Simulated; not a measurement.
# ZrAl4C4, one structure, two calculations

Cell: a Materials Project structure (computed, not necessarily an observed phase), atoms as given.

Space group P-3m1 (No. 164); a = 3.3557, c = 22.1081 Å, γ = 120.00°.

```
site  Wyckoff  site symmetry       x       y       z
  Zr       2d            3m.  0.3333  0.6667  0.0614
 Al3       2d            3m.  0.3333  0.6667  0.5450
 Al5       2c            3m.  0.0000  0.0000  0.8347
 Al7       2c            3m.  0.0000  0.0000  0.6485
 Al9       2d            3m.  0.3333  0.6667  0.7324
 C11       1b           -3m.  0.0000  0.0000  0.5000
 C12       2c            3m.  0.0000  0.0000  0.7465
 C13       1a           -3m.  0.0000  0.0000  0.0000
 C14       2d            3m.  0.6667  0.3333  0.3666
 C16       2d            3m.  0.6667  0.3333  0.1251
```

One atom of each set is listed.

First run. Level of theory: DFT, PBE, plane waves and PAW, scalar-relativistic, 420 eV cutoff, Γ-centred 11×11×2 k-points, Fermi–Dirac smearing 0.05 eV.

```
site  V_zz (10²¹ V/m²)     η
  Zr              0.14  0.00
 Al3             -3.67  0.00
 Al5             -3.04  0.00
 Al7              4.45  0.00
 Al9              4.94  0.00
 C11             -0.76  0.00
 C12              1.21  0.00
 C13             -0.21  0.00
 C14              1.06  0.00
 C16             -0.30  0.00
```

Second run. The same atoms and settings, except that the functional is r2SCAN and the cutoff is 500 eV.

Problem. What does the second run give?

Solution. 

```tsv
site	V_zz	η	change of V_zz
Zr	0.042	0.00	-0.10
Al3	-3.71	0.00	-0.04
Al5	-3.11	0.00	-0.07
Al7	4.42	0.00	-0.03
Al9	4.92	0.00	-0.02
C11	-0.83	0.00	-0.07
C12	1.21	0.00	0.00
C13	-0.21	0.00	0.00
C14	1.09	0.00	+0.03
C16	-0.32	0.00	-0.02
```

The largest change of V_zz is on Zr, from 0.14 to 0.042. In per cent, |V_zz| changes by -1 to +2 on Al (all sites that start above 2).

The run finds no gap above 0.1 eV (a metal, or nearly one), so the gradients can move by 10 % or more with the k-mesh. Without spin–orbit coupling (the program notes it for Zr) the gradients can shift by some per cent, and by up to a factor of two, as the program warns.
For the first run: The largest force is 0.4 eV/Å, so the atoms aren't at the calculated equilibrium and relaxing them would move these values.
For the second run: The largest force is 0.5 eV/Å, so the atoms aren't at the calculated equilibrium and relaxing them would move these values. With these PAW files V_zz is typically within 2 to 3 % of all-electron values, but misses above 10 % occur on Al. Semilocal functionals make gaps too small and can close them, so the real compound need not be a metal.

Time and hardware: of two timed runs behind this (inputs of 18 atoms), the shorter needed 48 s of wall time and the longer 92 s, on one thread of Arm Neoverse V1. Launch command: `dft run input.yaml --threads 1 --pin off --max-ram 2560MiB --backend cpu --events-out ev --progress --plain --runs-dir out`. The hosts were shared with other jobs. The program was a development build.
